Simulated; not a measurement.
Input and command of a calculation (plane waves; scalar-relativistic PAW potentials unless the input names others):

```yaml
crystal:
  lattice:
    - [0.0, 3.1397803528, 3.0005782682]
    - [3.1397803528, 0.0, 3.0005782682]
    - [3.1397803528, 3.1397803528, 0.0]
  atoms:
    - { symbol: In, position: [0.0, 0.0, 0.0] }
    - { symbol: As, position: [0.75, 0.75, 0.75] }
kpoints:
  mp_grid: { grid: [16, 16, 16] }
hamiltonian:
  xc: pbe
  pseudopotentials: { kind: nc }
scf:
  occupations: { method: gaussian, width: 0.15 }
  mixing: { preconditioner: ldos }
output:
  forces: true
  eigenvalues: true
  stress: true
```

```bash
dft run input.yaml --threads 2 --pin off --max-ram 5120MiB --backend cpu --events-out ev --progress --plain --runs-dir out
```

Abridged log:
```
Pseudopotentials: kind: nc
Pseudopotential: In, nc, valence charge 13, recommended cutoff 952.398519 eV (normal), In.nc.paw
Pseudopotential: As, nc, valence charge 15, recommended cutoff 1142.878222 eV (normal), As.nc.paw
Functional definition: PBE
Crystal: 2 atoms, lattice volume = 59.161 Å³
Basis set: ecut = 1142.878222 eV, 5153 PW (Γ), exchange–correlation on 96×96×100 points (8 copies of the dense FFT grid, shifted against one another)
Bands: 18, of which v1, the nominal top of the filled ones, is band 14 counted from 1 (13 counted from 0)
Symmetry: 8 space group operations
Space group: I-4m2 (ITA 119), of the structure as read, at distance tolerance 3.9e-5 Å
k-points: 349 of 4096 (time reversal used)
Initial density: superposition of atomic densities (chi_scale 0.1, normalization cell, long waves kept (reshape's long-wave potential 0.00 eV rms))
Initial wavefunctions: pseudopotential atomic-orbital guess
Functional: x = pbe(κ = 0.804, μ = 0.21951497), c = pbe(β = 0.06672455)
SCF iter   1: F=—  HF=-4694.424150 eV  |F-HF|=—  |Δ(HF+E_count)|=         —  Δρ=2.76e-2  dr2=3.45e-1  ethr=3.10e-3  ⟨swp⟩=6.3  Hψ=32740  notcnv=0
SCF iter   2: F=—  HF=-4694.368143 eV  |F-HF|=—  |Δ(HF+E_count)|=   5.60e-2  Δρ=1.03e-2  dr2=2.11e-2  ethr=1.23e-3  ⟨swp⟩=2.0  Hψ=15356  notcnv=0
SCF iter   3: F=—  HF=-4694.358361 eV  |F-HF|=—  |Δ(HF+E_count)|=   9.78e-3  Δρ=1.66e-3  dr2=7.41e-4  ethr=7.52e-5  ⟨swp⟩=2.7  Hψ=11074  notcnv=0
SCF iter   4: F=—  HF=-4694.358091 eV  |F-HF|=—  |Δ(HF+E_count)|=   2.70e-4  Δρ=2.88e-4  dr2=2.34e-5  ethr=2.65e-6  ⟨swp⟩=2.9  Hψ=11017  notcnv=0
SCF iter   5: F=—  HF=-4694.357952 eV  |F-HF|=—  |Δ(HF+E_count)|=   1.40e-4  Δρ=3.54e-5  dr2=4.46e-7  ethr=8.35e-8  ⟨swp⟩=2.3  Hψ=11409  notcnv=0
SCF iter   6: F=-4694.357953 eV  HF=-4694.357953 eV  |F-HF|=2.03e-8  |Δ(HF+E_count)|=   1.05e-6  Δρ=8.77e-6  dr2=2.76e-8  ethr=3.57e-10  ⟨swp⟩=11.7  Hψ=43103  notcnv=0
SCF 1 converged in 6 iterations: F = -4694.357953 eV  dr2 = 2.76e-8
SCF converged after 6 iterations
Free energy (F): -4694.357953 eV
Harris-Foulkes:  -4694.357953 eV  (|F-HF|=2.03e-8)
Internal energy: -4694.357834 eV  (E = F + TS)
E sigma→0 (E₀):  -4694.357893 eV
Entropy (-TS):   -0.000119 eV (-0.059 meV/atom)
Fermi energy:    7.401079 eV
--- Forces (eV/Å), atoms counted from 1 ---
  atom   1  In     0.00000000     0.00000000     0.00000000
  atom   2  As     0.00000000     0.00000000     0.00000000
--- Stress (GPa, compression-positive) ---
       -0.417677       0.000000       0.000000
        0.000000      -0.417677       0.000000
        0.000000       0.000000       0.962333
  P = ⅓ Tr σ = 0.0423 GPa (0.423 kbar)
```

Apart from outputs and empty bands, the input differs from a reference run on usual settings in scf.mixing.preconditioner: not typed → "ldos"; hamiltonian.pseudopotentials: not typed → {"kind": "nc"}; basis.ecutwfc: 420 → not typed. The reference, at the same geometry, gave pressure -0.01 GPa, largest force 0.000 eV/Å, no gap on the mesh. This run converged in 6 SCF iterations (reference: 6) with a total energy on another zero, pressure 0.04 GPa, largest force 0.000 eV/Å, no gap on the mesh.

The run took 49 s on 2 threads of Intel(R) Xeon(R) Platinum 8375C CPU @ 2.90GHz (Ice Lake) (shared host), peak memory 1.2 GiB.